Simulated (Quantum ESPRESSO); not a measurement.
# PbO (Litharge) (P4/nmm) in Quantum ESPRESSO: a series of runs

The runs below take PbO (Litharge) through dielectric tensor, with LDA.

All numbers are computed with Quantum ESPRESSO 7.5; they aren't measurements. Logs are shortened: lines on timing, memory, paths and dates and some standing lists are left out, and cuts for length are marked.

**1. Starting point**

It takes space group P4/nmm (No. 129, tetragonal). Conventional cell: a = 3.990 Å, b = 3.990 Å, c = 5.010 Å, α = 90.00°, β = 90.00°, γ = 90.00°. Pb (site symmetry 4mm) is surrounded by 4 O at 2.33 Å. Around O (site symmetry -4m2) lie 4 Pb at 2.33 Å.

**2. Dielectric tensor, LDA**

pw.in

```
&CONTROL
  calculation = 'scf'
  prefix = 'pwscf'
  outdir = './tmp'
  pseudo_dir = './pseudo'
  tprnfor = .true.
  tstress = .true.
  disk_io = 'low'
/
&SYSTEM
  ibrav = 0
  celldm(1) = 8
  nat = 4
  ntyp = 2
  ecutwfc = 45
  ecutrho = 360
  nbnd = 28
  occupations = 'smearing'
  smearing = 'fd'
  degauss = 0.00367493
/
&ELECTRONS
  conv_thr = 8d-10
  electron_maxstep = 120
  mixing_beta = 0.5
/
ATOMIC_SPECIES
Pb   207.2000 pb_lda_v1.uspp.F.UPF
O     15.9990 o_lda_v1.2.uspp.F.UPF
CELL_PARAMETERS alat
  0.9425009046571   0.0000000000000   0.0000000000000
  0.0000000000000   0.9425009046571   0.0000000000000
  0.0000000000000   0.0000000000000   1.1834409855469
ATOMIC_POSITIONS crystal
Pb     0.5000000000    0.0000000000    0.7600000000
Pb     0.0000000000    0.5000000000    0.2400000000
O      0.5000000000    0.5000000000    0.0000000000
O      0.0000000000    0.0000000000    0.0000000000
K_POINTS automatic
4 4 4 1 1 1
```

scf2.in

```
&CONTROL
  calculation = 'scf'
  prefix = 'pwscf'
  outdir = './tmp'
  pseudo_dir = './pseudo'
  tprnfor = .true.
  tstress = .true.
  disk_io = 'low'
/
&SYSTEM
  ibrav = 0
  celldm(1) = 8
  nat = 4
  ntyp = 2
  ecutwfc = 45
  ecutrho = 360
  nbnd = 28
  occupations = 'fixed'
/
&ELECTRONS
  conv_thr = 1d-13
  electron_maxstep = 120
  mixing_beta = 0.5
  startingpot = 'file'
  startingwfc = 'file'
/
ATOMIC_SPECIES
Pb   207.2000 pb_lda_v1.uspp.F.UPF
O     15.9990 o_lda_v1.2.uspp.F.UPF
CELL_PARAMETERS alat
  0.9425009046571   0.0000000000000   0.0000000000000
  0.0000000000000   0.9425009046571   0.0000000000000
  0.0000000000000   0.0000000000000   1.1834409855469
ATOMIC_POSITIONS crystal
Pb     0.5000000000    0.0000000000    0.7600000000
Pb     0.0000000000    0.5000000000    0.2400000000
O      0.5000000000    0.5000000000    0.0000000000
O      0.0000000000    0.0000000000    0.0000000000
K_POINTS automatic
4 4 4 1 1 1
```

ph.in

```
dielectric of PbO
&INPUTPH
  prefix = 'pwscf'
  outdir = './tmp'
  tr2_ph = 1d-18
  fildyn = 'dyn'
  niter_ph = 90
  alpha_mix(1) = 0.7
  epsil = .true.
  trans = .false.
  zeu = .true.
/
0.0000000000 0.0000000000 0.0000000000
```

Potentials or basis: GBRV 1.5 LDA.

Run with:

```sh
$ OMP_NUM_THREADS=1 pw.x -in pw.in > pw.out
$ OMP_NUM_THREADS=1 pw.x -in scf2.in > scf2.out
$ OMP_NUM_THREADS=1 ph.x -in ph.in > ph.out
```

pw.out:

```text
This program is part of the open-source Quantum ESPRESSO suite
     for quantum simulation of materials; please cite
[... 9 lines left out ...]
     --------------------
     sticks:   dense  smooth     PW     G-vecs:    dense   smooth      PW
     Sum        1617     805    241                62081    21877    3421

     Using Slab Decomposition

     bravais-lattice index     =            0
     lattice parameter (alat)  =       8.0000  a.u.
     unit-cell volume          =     538.2451 (a.u.)^3
     number of atoms/cell      =            4
     number of atomic types    =            2
     number of electrons       =        40.00
     number of Kohn-Sham states=           28
     kinetic-energy cutoff     =      45.0000  Ry
     charge density cutoff     =     360.0000  Ry
     scf convergence threshold =      8.0E-10
     mixing beta               =       0.5000
     number of iterations used =            8  plain     mixing
     Exchange-correlation= SLA  PZ   NOGX NOGC
                           (   1   1   0   0   0   0   0)

     celldm(1)=   8.000000  celldm(2)=   0.000000  celldm(3)=   0.000000
     celldm(4)=   0.000000  celldm(5)=   0.000000  celldm(6)=   0.000000

     crystal axes: (cart. coord. in units of alat)
               a(1) = (   0.942501   0.000000   0.000000 )
               a(2) = (   0.000000   0.942501   0.000000 )
               a(3) = (   0.000000   0.000000   1.183441 )

     reciprocal axes: (cart. coord. in units 2 pi/alat)
               b(1) = (  1.061007  0.000000  0.000000 )
               b(2) = (  0.000000  1.061007  0.000000 )
               b(3) = (  0.000000  0.000000  0.844994 )

     PseudoPot. # 1 for Pb read from file:
     pb_lda_v1.uspp.F.UPF
     Pseudo is Ultrasoft + core correction, Zval = 14.0
     Generated by new atomic code, or converted to UPF format
     Using radial grid of  899 points,  6 beta functions with:
                l(1) =   0
                l(2) =   0
                l(3) =   1
                l(4) =   1
                l(5) =   2
                l(6) =   2
     Q(r) pseudized with  6 coefficients,  rinner =    1.000   1.000   1.000
                                                       1.000   1.000

     PseudoPot. # 2 for O  read from file:
     o_lda_v1.2.uspp.F.UPF
     Pseudo is Ultrasoft + core correction, Zval =  6.0
     Generated by new atomic code, or converted to UPF format
     Using radial grid of  737 points,  5 beta functions with:
                l(1) =   0
                l(2) =   0
                l(3) =   1
                l(4) =   1
                l(5) =   2
     Q(r) pseudized with  8 coefficients,  rinner =    0.900   0.900   0.900
                                                       0.900   0.900

     atomic species   valence    mass     pseudopotential
     Pb               14.00   207.20000     Pb( 1.00)
     O                 6.00    15.99900     O ( 1.00)

     16 Sym. Ops., with inversion, found ( 8 have fractional translation)

   Cartesian axes

     site n.     atom                  positions (alat units)
         1        Pb     tau(   1) = (   0.4712505   0.0000000   0.8994151  )
         2        Pb     tau(   2) = (   0.0000000   0.4712505   0.2840258  )
         3        O      tau(   3) = (   0.4712505   0.4712505   0.0000000  )
         4        O      tau(   4) = (   0.0000000   0.0000000   0.0000000  )

     number of k points=     6  Fermi-Dirac smearing, width (Ry)=  0.0037
                       cart. coord. in units 2pi/alat
        k(    1) = (   0.1326259   0.1326259   0.1056242), wk =   0.2500000
        k(    2) = (   0.1326259   0.1326259   0.3168726), wk =   0.2500000
        k(    3) = (   0.1326259   0.3978776   0.1056242), wk =   0.5000000
        k(    4) = (   0.1326259   0.3978776   0.3168726), wk =   0.5000000
        k(    5) = (   0.3978776   0.3978776   0.1056242), wk =   0.2500000
        k(    6) = (   0.3978776   0.3978776   0.3168726), wk =   0.2500000

     Dense  grid:    62081 G-vectors     FFT dimensions: (  48,  48,  60)

     Smooth grid:    21877 G-vectors     FFT dimensions: (  36,  36,  45)

     Check: negative core charge=   -0.000003

     Initial potential from superposition of free atoms

     starting charge      39.9964, renormalised to      40.0000

     negative rho (up, down):  3.211E-02 0.000E+00
     Starting wfcs are   26 randomized atomic wfcs +    2 random wfcs

     Self-consistent Calculation

     iteration #  1     ecut=    45.00 Ry     beta= 0.50
     Davidson diagonalization with overlap
     ethr =  1.00E-02,  avg # of iterations =  4.7

     negative rho (up, down):  3.039E-02 0.000E+00

     total energy              =    -392.09334423 Ry
     estimated scf accuracy    <       1.34771736 Ry

     iteration #  2     ecut=    45.00 Ry     beta= 0.50
     Davidson diagonalization with overlap
     ethr =  3.37E-03,  avg # of iterations =  2.0

     negative rho (up, down):  3.172E-02 0.000E+00

     total energy              =    -392.23856006 Ry
     estimated scf accuracy    <       2.28147529 Ry

     iteration #  3     ecut=    45.00 Ry     beta= 0.50
     Davidson diagonalization with overlap
     ethr =  3.37E-03,  avg # of iterations =  2.5

     negative rho (up, down):  3.164E-02 0.000E+00

     total energy              =    -392.66099653 Ry
     estimated scf accuracy    <       0.04430137 Ry

     iteration #  4     ecut=    45.00 Ry     beta= 0.50
     Davidson diagonalization with overlap
     ethr =  1.11E-04,  avg # of iterations =  2.5

     negative rho (up, down):  3.172E-02 0.000E+00

     total energy              =    -392.66328909 Ry
     estimated scf accuracy    <       0.00425787 Ry

     iteration #  5     ecut=    45.00 Ry     beta= 0.50
     Davidson diagonalization with overlap
     ethr =  1.06E-05,  avg # of iterations =  2.3

     negative rho (up, down):  3.174E-02 0.000E+00

     total energy              =    -392.66412074 Ry
     estimated scf accuracy    <       0.00109532 Ry

     iteration #  6     ecut=    45.00 Ry     beta= 0.50
     Davidson diagonalization with overlap
     ethr =  2.74E-06,  avg # of iterations =  3.5

     negative rho (up, down):  3.176E-02 0.000E+00

     total energy              =    -392.66439952 Ry
     estimated scf accuracy    <       0.00003709 Ry

     iteration #  7     ecut=    45.00 Ry     beta= 0.50
     Davidson diagonalization with overlap
     c_bands:  2 eigenvalues not converged
     ethr =  9.27E-08,  avg # of iterations = 14.2

     negative rho (up, down):  3.189E-02 0.000E+00

     total energy              =    -392.66443864 Ry
     estimated scf accuracy    <       0.00015733 Ry

     iteration #  8     ecut=    45.00 Ry     beta= 0.50
     Davidson diagonalization with overlap
     ethr =  9.27E-08,  avg # of iterations =  3.2

     negative rho (up, down):  3.189E-02 0.000E+00

     total energy              =    -392.66446079 Ry
     estimated scf accuracy    <       0.00000120 Ry

     iteration #  9     ecut=    45.00 Ry     beta= 0.50
     Davidson diagonalization with overlap
     ethr =  3.01E-09,  avg # of iterations =  9.2

     negative rho (up, down):  3.192E-02 0.000E+00

     total energy              =    -392.66446181 Ry
     estimated scf accuracy    <       0.00000045 Ry

     iteration # 10     ecut=    45.00 Ry     beta= 0.50
     Davidson diagonalization with overlap
     ethr =  1.12E-09,  avg # of iterations =  3.5

     negative rho (up, down):  3.193E-02 0.000E+00

     total energy              =    -392.66446184 Ry
     estimated scf accuracy    <       0.00000011 Ry

     iteration # 11     ecut=    45.00 Ry     beta= 0.50
     Davidson diagonalization with overlap
     ethr =  2.68E-10,  avg # of iterations =  4.7

     negative rho (up, down):  3.193E-02 0.000E+00

     total energy              =    -392.66446189 Ry
     estimated scf accuracy    <       0.00000003 Ry

     iteration # 12     ecut=    45.00 Ry     beta= 0.50
     Davidson diagonalization with overlap
     ethr =  6.65E-11,  avg # of iterations =  1.8

     negative rho (up, down):  3.193E-02 0.000E+00

     total energy              =    -392.66446189 Ry
     estimated scf accuracy    <          4.8E-09 Ry

     iteration # 13     ecut=    45.00 Ry     beta= 0.50
     Davidson diagonalization with overlap
     ethr =  1.20E-11,  avg # of iterations =  8.7

     negative rho (up, down):  3.193E-02 0.000E+00

     End of self-consistent calculation

          k = 0.1326 0.1326 0.1056 (  2731 PWs)   bands (ev):

    -9.6182  -9.2109  -7.5792  -7.5553  -7.4986  -7.4983  -7.4322  -7.3828
    -7.3629  -7.3464  -7.2724  -5.9620   0.5783   1.9366   4.0684   4.4677
     6.1305   6.2304   6.9234   8.1712  11.2506  12.3561  12.6069  14.2859
    14.7923  15.1886  16.5171  16.7596

          k = 0.1326 0.1326 0.3169 (  2747 PWs)   bands (ev):

    -9.6065  -9.2018  -7.5420  -7.5399  -7.5148  -7.4678  -7.4311  -7.4116
    -7.3978  -7.3544  -7.2670  -5.9512  -0.1570   2.9756   3.9752   4.5986
     6.1134   6.6241   6.9276   7.6276  10.8585  11.0497  12.1484  14.4719
    15.9868  16.0089  16.7466  16.7583

          k = 0.1326 0.3979 0.1056 (  2740 PWs)   bands (ev):

    -9.4519  -9.2926  -7.5358  -7.5041  -7.4766  -7.4558  -7.4257  -7.3896
    -7.3655  -7.3578  -6.9259  -6.3177   0.6438   1.2800   4.3503   5.2474
     5.4420   5.8771   6.6478   7.3973  11.2714  11.6978  13.3442  14.1979
    15.1681  15.5333  16.7593  16.7597

          k = 0.1326 0.3979 0.3169 (  2744 PWs)   bands (ev):

    -9.4578  -9.2961  -7.5456  -7.5198  -7.4851  -7.4626  -7.4045  -7.3813
    -7.3579  -7.3416  -6.8958  -6.2967   0.3455   1.5310   3.9167   5.0510
     5.4331   6.3583   6.9396   7.3445  10.9005  11.8194  12.9044  14.6142
    15.0836  15.8148  16.7556  16.7594

          k = 0.3979 0.3979 0.1056 (  2756 PWs)   bands (ev):

    -9.3839  -9.3223  -7.4885  -7.4818  -7.4588  -7.4148  -7.3807  -7.3638
    -7.3515  -7.3440  -6.7000  -6.4005   0.1804   0.4841   4.4572   5.0470
     6.1147   6.6222   6.9402   7.2756  10.2417  10.3525  13.1970  13.7704
    15.6058  16.1649  16.5147  17.0334

          k = 0.3979 0.3979 0.3169 (  2752 PWs)   bands (ev):

    -9.3862  -9.3215  -7.4993  -7.4569  -7.4494  -7.4195  -7.3971  -7.3954
    -7.3851  -7.3690  -6.6141  -6.3376   0.1546   0.5992   3.9003   4.7330
     6.2555   6.6939   6.7278   7.2749  11.1643  11.3496  12.5730  13.8510
    14.0380  15.4050  16.7603  16.7633

     the Fermi energy is     9.2028 ev

!    total energy              =    -392.66446189 Ry
     estimated scf accuracy    <          4.8E-10 Ry
     smearing contrib. (-TS)   =      -0.00000000 Ry
     internal energy E=F+TS    =    -392.66446189 Ry

     The total energy is F=E-TS. E is the sum of the following terms:
     one-electron contribution =    -108.15918004 Ry
     hartree contribution      =      83.24243312 Ry
     xc contribution           =    -140.60971175 Ry
     ewald contribution        =    -227.13800322 Ry

     convergence has been achieved in  13 iterations

     negative rho (up, down):  3.193E-02 0.000E+00

     Forces acting on atoms (cartesian axes, Ry/au):

     atom    1 type  1   force =     0.00000000    0.00000000    0.02418367
     atom    2 type  1   force =     0.00000000    0.00000000   -0.02418367
     atom    3 type  2   force =     0.00000000    0.00000000    0.00000000
     atom    4 type  2   force =     0.00000000    0.00000000    0.00000000

     Total force =     0.034201     Total SCF correction =     0.000151

     Computing stress (Cartesian axis) and pressure

     negative rho (up, down):  3.193E-02 0.000E+00
          total   stress  (Ry/bohr**3)                   (kbar)     P=      -39.15
  -0.00027045   0.00000000   0.00000000          -39.78        0.00        0.00
   0.00000000  -0.00027045   0.00000000            0.00      -39.78        0.00
   0.00000000   0.00000000  -0.00025760            0.00        0.00      -37.89

=------------------------------------------------------------------------------=
   JOB DONE.
=------------------------------------------------------------------------------=
```

Wall time 5.8 min (1 thread of Intel Xeon at 2.50GHz (Skylake/Cascade Lake), shared host); peak memory 0.26 GiB.

What came out:

* Free energy: -5342.4722 eV
* Pressure: -3.9 GPa
* Largest force: 0.623 eV/Å
* Electronic dielectric tensor (diagonal): 6.75, 6.75, 6.30
* Born charges (mean of the diagonal): Pb +2.86; O -2.85 e

Forces in eV/Å, atoms in the order of the input:
```
Pb   0.000  0.000  0.623
Pb   0.000  0.000 -0.623
O    0.000  0.000  0.000
O    0.000  0.000  0.000
```

Stress tensor (GPa, compression positive):
```
-3.98  0.00  0.00
 0.00 -3.98  0.00
 0.00  0.00 -3.79
```

Electronic dielectric tensor:
```
6.75 0.00 0.00
0.00 6.75 0.00
0.00 0.00 6.30
```

Born effective charge tensors (e):
atom 1, Pb
```
3.14 0.00 0.00
0.00 3.14 0.00
0.00 0.00 2.30
```
atom 2, Pb
```
3.14 0.00 0.00
0.00 3.14 0.00
0.00 0.00 2.30
```
atom 3, O
```
-3.12  0.00  0.00
 0.00 -3.12  0.00
 0.00  0.00 -2.30
```
atom 4, O
```
-3.12  0.00  0.00
 0.00 -3.12  0.00
 0.00  0.00 -2.30
```

Caveat: the mesh is thin for the dielectric tensor, Born charges and intensities, which usually come out too large; the cell is more than 3 GPa from zero pressure, which shifts response properties. Spin-orbit coupling is left out, which matters for the levels of Pb.

**3. Dielectric tensor, LDA**

pw.in, as its differences from that of step 2:

```diff
@@ -39,2 +39,2 @@
 K_POINTS automatic
-4 4 4 1 1 1
+6 6 6 1 1 1
```

scf2.in, as its differences from that of step 2:

```diff
@@ -39,2 +39,2 @@
 K_POINTS automatic
-4 4 4 1 1 1
+6 6 6 1 1 1
```

ph.in is that of step 2.

Potentials or basis: GBRV 1.5 LDA.

Run with:

```sh
$ OMP_NUM_THREADS=1 pw.x -in pw.in > pw.out
$ OMP_NUM_THREADS=1 pw.x -in scf2.in > scf2.out
$ OMP_NUM_THREADS=1 ph.x -in ph.in > ph.out
```

pw.out:

```text
This program is part of the open-source Quantum ESPRESSO suite
     for quantum simulation of materials; please cite
         "P. Giannozzi et al., J. Phys.:Condens. Matter 21 395502 (2009);
         "P. Giannozzi et al., J. Phys.:Condens. Matter 29 465901 (2017);
         "P. Giannozzi et al., J. Chem. Phys. 152 154105 (2020);
     in publications or presentations arising from this work. More details at

     Message from routine setup:
     using ibrav=0 with symmetry is DISCOURAGED, use correct ibrav instead

     G-vector sticks info
     --------------------
     sticks:   dense  smooth     PW     G-vecs:    dense   smooth      PW
     Sum        1617     805    241                62081    21877    3501

     Using Slab Decomposition

     bravais-lattice index     =            0
     lattice parameter (alat)  =       8.0000  a.u.
     unit-cell volume          =     538.2451 (a.u.)^3
     number of atoms/cell      =            4
[... 352 lines left out ...]
    -7.3804  -7.3756  -6.5034  -6.3742   0.1410   0.3481   4.1124   4.5733
     6.1305   6.4072   7.0512   7.3115  11.4144  11.4459  12.6146  13.5500
    13.8783  14.8209  16.7622  16.7633

     the Fermi energy is     9.0282 ev

!    total energy              =    -392.66419153 Ry
     estimated scf accuracy    <          8.1E-12 Ry
     smearing contrib. (-TS)   =      -0.00000000 Ry
     internal energy E=F+TS    =    -392.66419153 Ry

     The total energy is F=E-TS. E is the sum of the following terms:
     one-electron contribution =    -108.16102365 Ry
     hartree contribution      =      83.24498934 Ry
     xc contribution           =    -140.61015400 Ry
     ewald contribution        =    -227.13800322 Ry

     convergence has been achieved in  13 iterations

     negative rho (up, down):  3.193E-02 0.000E+00

     Forces acting on atoms (cartesian axes, Ry/au):

     atom    1 type  1   force =     0.00000000    0.00000000    0.02422331
     atom    2 type  1   force =     0.00000000    0.00000000   -0.02422331
     atom    3 type  2   force =     0.00000000    0.00000000   -0.00000000
     atom    4 type  2   force =     0.00000000    0.00000000    0.00000000

     Total force =     0.034257     Total SCF correction =     0.000001

     Computing stress (Cartesian axis) and pressure

     negative rho (up, down):  3.193E-02 0.000E+00
          total   stress  (Ry/bohr**3)                   (kbar)     P=      -38.96
  -0.00026900   0.00000000   0.00000000          -39.57        0.00        0.00
   0.00000000  -0.00026900   0.00000000            0.00      -39.57        0.00
   0.00000000   0.00000000  -0.00025651            0.00        0.00      -37.73

=------------------------------------------------------------------------------=
   JOB DONE.
=------------------------------------------------------------------------------=
```

scf2.out:

```text
This program is part of the open-source Quantum ESPRESSO suite
     for quantum simulation of materials; please cite
         "P. Giannozzi et al., J. Phys.:Condens. Matter 21 395502 (2009);
         "P. Giannozzi et al., J. Phys.:Condens. Matter 29 465901 (2017);
         "P. Giannozzi et al., J. Chem. Phys. 152 154105 (2020);
[... 311 lines left out ...]
   0.00000000  -0.00026900   0.00000000            0.00      -39.57        0.00
   0.00000000   0.00000000  -0.00025651            0.00        0.00      -37.73

=------------------------------------------------------------------------------=
   JOB DONE.
=------------------------------------------------------------------------------=
```

Wall time 14 min (1 thread of Intel Xeon at 2.50GHz (Skylake/Cascade Lake), shared host); peak memory 0.27 GiB.

Results:

```yaml
Free_energy: -5342.4685 eV
Pressure: -3.9 GPa
Largest_force: 0.623 eV/Å
Electronic_dielectric_tensor_diagonal: 6.91, 6.91, 6.32
Born_charges_mean_of_the_diagonal: Pb +2.85; O -2.86 e
```

Forces on the atoms (eV/Å):
```
Pb   0.000  0.000  0.623
Pb   0.000  0.000 -0.623
O    0.000  0.000  0.000
O    0.000  0.000  0.000
```

Electronic dielectric tensor:
```
6.91 0.00 0.00
0.00 6.91 0.00
0.00 0.00 6.32
```

Born effective charge tensors (e):
atom 1, Pb
```
3.13 0.00 0.00
0.00 3.13 0.00
0.00 0.00 2.30
```
atom 2, Pb
```
3.13 0.00 0.00
0.00 3.13 0.00
0.00 0.00 2.30
```
atom 3, O
```
-3.14  0.00  0.00
 0.00 -3.14  0.00
 0.00  0.00 -2.30
```
atom 4, O
```
-3.14  0.00  0.00
 0.00 -3.14  0.00
 0.00  0.00 -2.30
```

Caveat: the cell is more than 3 GPa from zero pressure, which shifts response properties. The run has no spin-orbit coupling, so splittings on Pb are missing.

(Continued in part 2 of 2.)
